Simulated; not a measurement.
# PaO: what the functional changes

How much do pressure and electronic structure of PaO hang on the functional? The cell is held and solved under LDA, PBEsol, r²SCAN.

Program: an electronic-structure code. Level of theory: DFT, scalar-relativistic, functionals as named in each step. These are calculated values, not measurements.

## (1) Starting point

Symmetry: Fm-3m, No. 225, cubic system. The conventional cell has a = 4.923 Å, b = 4.923 Å, c = 4.923 Å, α = 90.00°, β = 90.00°, γ = 90.00°. Pa (site symmetry m-3m) has 6 O at 2.46 Å as nearest neighbours. O (site symmetry m-3m) has 6 Pa at 2.46 Å as nearest neighbours.

As a file:

```
Pa O
1.0
     0.00000    2.46130    2.46130
     2.46130    0.00000    2.46130
     2.46130    2.46130    0.00000
Pa O
1 1
Direct
  0.50000 0.50000 0.50000
  0.00000 0.00000 0.00000
```

Atoms are numbered in the order of the input: Pa1, O2.

## (2) LDA, LAPW

Contents of input.yaml:

```yaml
crystal:
  lattice:
    - [0.0, 2.4613, 2.4613]
    - [2.4613, 0.0, 2.4613]
    - [2.4613, 2.4613, 0.0]
  atoms:
    - { symbol: Pa, position: [0.5, 0.5, 0.5] }
    - { symbol: O, position: [0.0, 0.0, 0.0] }
kpoints:
  mp_grid: { grid: [9, 9, 9] }
  band_path:
    path:
      - [0.0, 0.0, 0.0]
      - [0.5, 0.0, 0.5]
      - [0.625, 0.25, 0.625]
      - [0.375, 0.375, 0.75]
      - [0.0, 0.0, 0.0]
      - [0.5, 0.5, 0.5]
      - [0.5, 0.25, 0.75]
      - [0.5, 0.0, 0.5]
    npoints: 5
scf:
  occupations: { method: fermi_dirac, width: 0.03 }
hamiltonian:
  xc: lda
  pseudopotentials: { kind: all_electron, lapw: { basis_error: 0.00025 } }
output:
  forces: true
  stress: true
  eigenvalues: true
```

Log, cut to the lines that bear on the results:

```text
LAPW: plane waves up to 9.410 Å⁻¹, error target 2.5e-4 eV per atom; small_component_spin mean_spin; O in spheres of 1.076 Å, 8 of its electrons in bands, Dirac shells []; Pa in spheres of 1.385 Å, 45 of its electrons in bands, Dirac shells []
band count auto-derived: 36 (N_el = 53.0; filled up to band 27; 32 by the electrons, moments and atoms)
[...]
Pseudopotentials: kind: all_electron
Pseudopotential: Pa, LAPW, valence charge 45, Koelling and Harmon's equation, gaussian nucleus
Pseudopotential: O, LAPW, valence charge 8, Koelling and Harmon's equation, gaussian nucleus
Functional definition: SPW92
[...]
Crystal: 2 atoms, lattice volume = 29.821 Å³
Basis set: ecut = 337.35372974591536 eV, 411 PW (Γ), exchange–correlation at level 2
Bands: 36, of which v1, the nominal top of the filled ones, is band 27 counted from 1 (26 counted from 0)
Symmetry: 48 space group operations
Space group: Fm-3m (ITA 225), of the structure as read, at distance tolerance 3.1e-5 Å
k-points: 35 of 729
[...]
SCF iter   1: F=—  HF=-741572.148222 eV  |F-HF|=—  |Δ(HF+E_count)|=         —  Δρ=1.01e-1  dr2=4.29e0  ethr=8.10e-3  ⟨swp⟩=2.0  Hψ=7456  notcnv=0
[...]
the basis was enlarged: its passes take 477.0 KiB over the memory plan, 1 of 1 planned eigensolver slots
[...]
SCF iter  11: F=-741568.731672 eV  HF=-741568.731672 eV  |F-HF|=7.33e-9  |Δ(HF+E_count)|=   4.85e-7  Δρ=6.67e-6  dr2=1.47e-8  ethr=2.27e-9  ⟨swp⟩=2.0  Hψ=3624  notcnv=0
[...]
NSCF: frozen V_eff on 36 k-points
SCF converged after 11 iterations
Free energy (F): -741568.731672 eV
[...]
E sigma→0 (E₀):  -741568.725942 eV
Entropy (-TS):   -0.011461 eV (-5.730 meV/atom)
Fermi energy:    25.744164 eV
[...]
--- Forces (eV/Å), atoms counted from 1 ---
  atom   1  Pa    -0.00000000    -0.00000000    -0.00000000
  atom   2  O      0.00000000     0.00000000    -0.00000000
[...]
--- Stress (GPa, compression-positive) ---
       -9.463856       0.000000       0.000000
        0.000000      -9.463856       0.000000
        0.000000       0.000000      -9.463856
  P = ⅓ Tr σ = -9.4639 GPa (-94.639 kbar)
--- Band table (eV; the first three rows and the last of 35) ---
[...]
```

Run time: 17 s. Hardware: 1 thread, shared host.

This run gives: pressure -9.46 GPa; no gap.

## (3) LDA, PAW

input.yaml, as its differences from that of step 2:

```diff
@@ -25,3 +25,3 @@
   xc: lda
-  pseudopotentials: { kind: all_electron, lapw: { basis_error: 0.00025 } }
+  pseudopotentials: { kind: paw }
 output:
@@ -30 +30,2 @@
   eigenvalues: true
+  efg: { contact_densities: true }
```

Log, cut to the lines that bear on the results:

```text
band count auto-derived: 19 (N_el = 19.0; filled up to band 10; 14 by the electrons, moments and atoms)
Pa: output.efg is read without spin–orbit coupling, which moves field gradients at and beside such atoms by some per cent and up to a factor of two; PAW files take it under magnetization.noncollinear and magnetization.spin_orbit
[...]
Pseudopotentials: kind: paw
Pseudopotential: Pa, paw, valence charge 13, recommended cutoff 420 eV (normal)
Pseudopotential: O, paw, valence charge 6, recommended cutoff 420 eV (normal)
Functional definition: SPW92
[...]
Crystal: 2 atoms, lattice volume = 29.821 Å³
Basis set: ecut = 420 eV, 561 PW (Γ)
Bands: 19, of which v1, the nominal top of the filled ones, is band 10 counted from 1 (9 counted from 0)
Symmetry: 48 space group operations
Space group: Fm-3m (ITA 225), of the structure as read, at distance tolerance 3.1e-5 Å
k-points: 35 of 729
[...]
  atom   1  Pa     0.00000000    -0.00000000    -0.00000000
  atom   2  O     -0.00000000     0.00000000     0.00000000
[...]
--- Stress (GPa, compression-positive) ---
       -9.468258      -0.000000       0.000000
       -0.000000      -9.468258      -0.000000
        0.000000      -0.000000      -9.468258
  P = ⅓ Tr σ = -9.4683 GPa (-94.683 kbar)
--- PAW observables at the nuclei: V_zz in 10²¹ V/m², potentials from the cell's mean, atoms counted from 1 ---
  atom   1  Pa V_zz =    +0.000000   η = 0.0000   by run symmetry: forbidden
            electrostatic potential = -20822.621295 V   contact ρ = 33604311.609113 e/Å³
  atom   2  O  V_zz =    -0.000000   η = 0.0000   by run symmetry: forbidden
            electrostatic potential = -636.756147 V   contact ρ = 2126.154762 e/Å³
--- Band table (eV; the first three rows and the last of 35) ---
  k-point 0: bands = ["-22.5244", "-0.6726", "2.0028", "2.0028", "2.0028", "13.7026", "13.7026", "13.7026", "19.0401", "19.1937", "20.0889", "20.0889", "20.0889", "21.6832", "21.6832", "21.6832", "22.1822", "22.1822", "22.1822"]
[...]
```

Run time: 4 s. Hardware: 1 thread, shared host.

This run gives: pressure -9.47 GPa; no gap.

## (4) PBEsol, LAPW

input.yaml, as its differences from that of step 3:

```diff
@@ -24,4 +24,4 @@
 hamiltonian:
-  xc: lda
-  pseudopotentials: { kind: paw }
+  xc: pbesol
+  pseudopotentials: { kind: all_electron, lapw: { basis_error: 0.00025 } }
 output:
@@ -30,2 +30 @@
   eigenvalues: true
-  efg: { contact_densities: true }
```

Log, cut to the lines that bear on the results:

```text
LAPW: plane waves up to 9.410 Å⁻¹, error target 2.5e-4 eV per atom; small_component_spin mean_spin; O in spheres of 1.076 Å, 8 of its electrons in bands, Dirac shells []; Pa in spheres of 1.385 Å, 45 of its electrons in bands, Dirac shells []
band count auto-derived: 36 (N_el = 53.0; filled up to band 27; 32 by the electrons, moments and atoms)
[...]
Pseudopotentials: kind: all_electron
Pseudopotential: Pa, LAPW, valence charge 45, Koelling and Harmon's equation, gaussian nucleus
Pseudopotential: O, LAPW, valence charge 8, Koelling and Harmon's equation, gaussian nucleus
Functional definition: PBEsol
[...]
Crystal: 2 atoms, lattice volume = 29.821 Å³
Basis set: ecut = 337.3944669922197 eV, 411 PW (Γ), exchange–correlation at level 2
Bands: 36, of which v1, the nominal top of the filled ones, is band 27 counted from 1 (26 counted from 0)
Symmetry: 48 space group operations
[...]
the basis was enlarged: its passes take 616.2 KiB over the memory plan, 1 of 1 planned eigensolver slots
[...]
SCF iter  11: F=-741761.953799 eV  HF=-741761.953799 eV  |F-HF|=3.09e-8  |Δ(HF+E_count)|=   3.82e-8  Δρ=6.88e-6  dr2=1.91e-8  ethr=1.95e-10  ⟨swp⟩=2.0  Hψ=3623  notcnv=0
[...]
NSCF: frozen V_eff on 36 k-points
SCF converged after 11 iterations
Free energy (F): -741761.953799 eV
[...]
E sigma→0 (E₀):  -741761.948367 eV
Entropy (-TS):   -0.010864 eV (-5.432 meV/atom)
Fermi energy:    25.888697 eV
[...]
--- Forces (eV/Å), atoms counted from 1 ---
  atom   1  Pa    -0.00000000     0.00000000    -0.00000000
  atom   2  O      0.00000000    -0.00000000     0.00000000
[...]
--- Stress (GPa, compression-positive) ---
       -5.568751       0.000000       0.000000
        0.000000      -5.568751      -0.000000
        0.000000      -0.000000      -5.568751
  P = ⅓ Tr σ = -5.5688 GPa (-55.688 kbar)
--- Band table (eV; the first three rows and the last of 35) ---
[...]
```

Wall time 18 s (1 thread, shared host).

This run gives: pressure -5.57 GPa; no gap.

## (5) PBEsol, PAW

input.yaml, as its differences from that of step 4:

```diff
@@ -25,3 +25,3 @@
   xc: pbesol
-  pseudopotentials: { kind: all_electron, lapw: { basis_error: 0.00025 } }
+  pseudopotentials: { kind: paw }
 output:
@@ -30 +30,2 @@
   eigenvalues: true
+  efg: { contact_densities: true }
```

Log, cut to the lines that bear on the results:

```text
band count auto-derived: 19 (N_el = 19.0; filled up to band 10; 14 by the electrons, moments and atoms)
Pa: output.efg is read without spin–orbit coupling, which moves field gradients at and beside such atoms by some per cent and up to a factor of two; PAW files take it under magnetization.noncollinear and magnetization.spin_orbit
[...]
Pseudopotentials: kind: paw
Pseudopotential: Pa, paw, valence charge 13, recommended cutoff 420 eV (normal)
Pseudopotential: O, paw, valence charge 6, recommended cutoff 420 eV (normal)
Functional definition: PBEsol
[...]
Crystal: 2 atoms, lattice volume = 29.821 Å³
Basis set: ecut = 420 eV, 561 PW (Γ), exchange–correlation on 48×48×48 points (8 copies of the dense FFT grid, shifted against one another)
Bands: 19, of which v1, the nominal top of the filled ones, is band 10 counted from 1 (9 counted from 0)
Symmetry: 48 space group operations
[...]
  atom   1  Pa     0.00000000     0.00000000     0.00000000
  atom   2  O     -0.00000000     0.00000000    -0.00000000
[...]
--- Stress (GPa, compression-positive) ---
       -5.559604      -0.000000       0.000000
       -0.000000      -5.559604      -0.000000
        0.000000       0.000000      -5.559604
  P = ⅓ Tr σ = -5.5596 GPa (-55.596 kbar)
--- PAW observables at the nuclei: V_zz in 10²¹ V/m², potentials from the cell's mean, atoms counted from 1 ---
  atom   1  Pa V_zz =    +0.000000   η = 0.0000   by run symmetry: forbidden
            electrostatic potential = -20822.319519 V   contact ρ = 33694815.203944 e/Å³
  atom   2  O  V_zz =    -0.000000   η = 0.0000   by run symmetry: forbidden
            electrostatic potential = -636.587312 V   contact ρ = 2145.022220 e/Å³
--- Band table (eV; the first three rows and the last of 35) ---
  k-point 0: bands = ["-22.3050", "-0.7107", "2.1622", "2.1622", "2.1622", "13.8768", "13.8768", "13.8768", "19.1706", "19.2789", "20.2238", "20.2238", "20.2238", "21.8405", "21.8405", "21.8405", "22.3458", "22.3458", "22.3458"]
[...]
```

Wall time 4.2 s (1 thread, shared host).

In short: pressure -5.56 GPa; no gap.

## (6) r²SCAN, LAPW

input.yaml, as its differences from that of step 5:

```diff
@@ -24,4 +24,4 @@
 hamiltonian:
-  xc: pbesol
-  pseudopotentials: { kind: paw }
+  xc: r2scan
+  pseudopotentials: { kind: all_electron, lapw: { basis_error: 0.00025 } }
 output:
@@ -30,2 +30 @@
   eigenvalues: true
-  efg: { contact_densities: true }
```

Log, cut to the lines that bear on the results:

```text
LAPW: plane waves up to 9.414 Å⁻¹, error target 2.5e-4 eV per atom; small_component_spin mean_spin; O in spheres of 1.077 Å, 8 of its electrons in bands, Dirac shells []; Pa in spheres of 1.385 Å, 45 of its electrons in bands, Dirac shells []
band count auto-derived: 36 (N_el = 53.0; filled up to band 27; 32 by the electrons, moments and atoms)
[...]
Pseudopotentials: kind: all_electron
Pseudopotential: Pa, LAPW, valence charge 45, Koelling and Harmon's equation, gaussian nucleus
Pseudopotential: O, LAPW, valence charge 8, Koelling and Harmon's equation, gaussian nucleus
Functional definition: r2SCAN
[...]
Crystal: 2 atoms, lattice volume = 29.821 Å³
Basis set: ecut = 337.6495510195254 eV, 411 PW (Γ), exchange–correlation at level 3
Bands: 36, of which v1, the nominal top of the filled ones, is band 27 counted from 1 (26 counted from 0)
Symmetry: 48 space group operations
[...]
the basis was enlarged: its passes take 6.1 MiB over the memory plan, 1 of 1 planned eigensolver slots
[...]
SCF iter   3: F=-742040.293367 eV  HF=-742040.293367 eV  |F-HF|=9.93e-8  |Δ(HF+E_count)|=   4.08e-6  Δρ=9.99e-6  dr2=1.81e-8  dr2_τ=8.79e-8  ethr=6.19e-11  ⟨swp⟩=3.5  Hψ=4036  notcnv=0
[...]
the run goes on from the SCF that solved its state again
NSCF: frozen V_eff on 36 k-points
SCF converged after 16 iterations
Free energy (F): -742040.293367 eV
[...]
E sigma→0 (E₀):  -742040.289336 eV
Entropy (-TS):   -0.008062 eV (-4.031 meV/atom)
Fermi energy:    26.332543 eV
[...]
--- Forces (eV/Å), atoms counted from 1 ---
  atom   1  Pa     0.00000000     0.00000000    -0.00000000
  atom   2  O      0.00000000     0.00000000    -0.00000000
[...]
--- Stress (GPa, compression-positive) ---
        0.095717      -0.000000       0.000000
       -0.000000       0.095717      -0.000000
        0.000000      -0.000000       0.095717
  P = ⅓ Tr σ = 0.0957 GPa (0.957 kbar)
--- Band table (eV; the first three rows and the last of 35) ---
[...]
```

Run time: 63 s. Hardware: 1 thread, shared host.

Result: pressure 0.10 GPa; no gap.

## (7) r²SCAN, PAW

input.yaml, as its differences from that of step 6:

```diff
@@ -25,3 +25,3 @@
   xc: r2scan
-  pseudopotentials: { kind: all_electron, lapw: { basis_error: 0.00025 } }
+  pseudopotentials: { kind: paw }
 output:
@@ -30 +30,2 @@
   eigenvalues: true
+  efg: { contact_densities: true }
```

Log, cut to the lines that bear on the results:

```text
band count auto-derived: 19 (N_el = 19.0; filled up to band 10; 14 by the electrons, moments and atoms)
Pa: output.efg is read without spin–orbit coupling, which moves field gradients at and beside such atoms by some per cent and up to a factor of two; PAW files take it under magnetization.noncollinear and magnetization.spin_orbit
[...]
Pseudopotentials: kind: paw
Pseudopotential: Pa, paw, valence charge 13, recommended cutoff 500 eV (meta_gga)
Pseudopotential: O, paw, valence charge 6, recommended cutoff 500 eV (meta_gga)
Functional definition: r2SCAN
[...]
Crystal: 2 atoms, lattice volume = 29.821 Å³
Basis set: ecut = 500 eV, 749 PW (Γ), exchange–correlation on 108×108×108 points (64 copies of the dense FFT grid, shifted against one another)
Bands: 19, of which v1, the nominal top of the filled ones, is band 10 counted from 1 (9 counted from 0)
Symmetry: 48 space group operations
[...]
  atom   1  Pa     0.00000000    -0.00000000    -0.00000000
  atom   2  O     -0.00000000     0.00000000     0.00000000
[...]
--- Stress (GPa, compression-positive) ---
        0.117135      -0.000000       0.000000
       -0.000000       0.117135      -0.000000
        0.000000      -0.000000       0.117135
  P = ⅓ Tr σ = 0.1171 GPa (1.171 kbar)
--- PAW observables at the nuclei: V_zz in 10²¹ V/m², potentials from the cell's mean, atoms counted from 1 ---
  atom   1  Pa V_zz =    +0.000000   η = 0.0000   by run symmetry: forbidden
            electrostatic potential = -20821.300595 V   contact ρ = 33723885.982267 e/Å³
  atom   2  O  V_zz =    -0.000000   η = 0.0000   by run symmetry: forbidden
            electrostatic potential = -637.430435 V   contact ρ = 2153.282610 e/Å³
--- Band table (eV; the first three rows and the last of 35) ---
  k-point 0: bands = ["-23.3096", "-1.8225", "1.5611", "1.5611", "1.5611", "13.8038", "13.8038", "13.8038", "19.2886", "19.7981", "20.6730", "20.6730", "20.6730", "22.3243", "22.3243", "22.3243", "22.7709", "22.7709", "22.7709"]
[...]
```

Wall time 13 s (1 thread, shared host).

Read from it: pressure 0.12 GPa; no gap.

## (8) Functionals side by side

| run | pressure (GPa) | SCF cycles, all passes | time |
| --- | --- | --- | --- |
| LDA, LAPW | -9.46 | 11 | 17 s |
| LDA, PAW | -9.47 | 6 | 4 s |
| PBEsol, LAPW | -5.57 | 11 | 18 s |
| PBEsol, PAW | -5.56 | 6 | 4.2 s |
| r²SCAN, LAPW | 0.10 | 16 | 63 s |
| r²SCAN, PAW | 0.12 | 15 | 13 s |

## (9) What came out

| quantity | value |
| --- | --- |
| pressure, LDA (LAPW) | -9.46 GPa |
| pressure, PBEsol (LAPW) | -5.57 GPa |
| pressure, r²SCAN (LAPW) | 0.10 GPa |

What this shows: At the same cell the pressure rises in the order LDA (-9.5 GPa) < PBEsol (-5.6 GPa) < r²SCAN (0.1 GPa) (LAPW): the lower it is, the smaller the cell that the functional wants. Over the pairs set side by side here (LDA, PBEsol, r²SCAN), PAW stays within 0.02 GPa of LAPW. Spin-orbit coupling is left out, though the cell holds Pa; in elements this heavy it can shift bands and gaps by tenths of an eV. The 5f states are treated without spin polarisation or U, which may not suit them. PaO has an odd count of electrons, so a run without spin can force a false metal and spoil its energy.
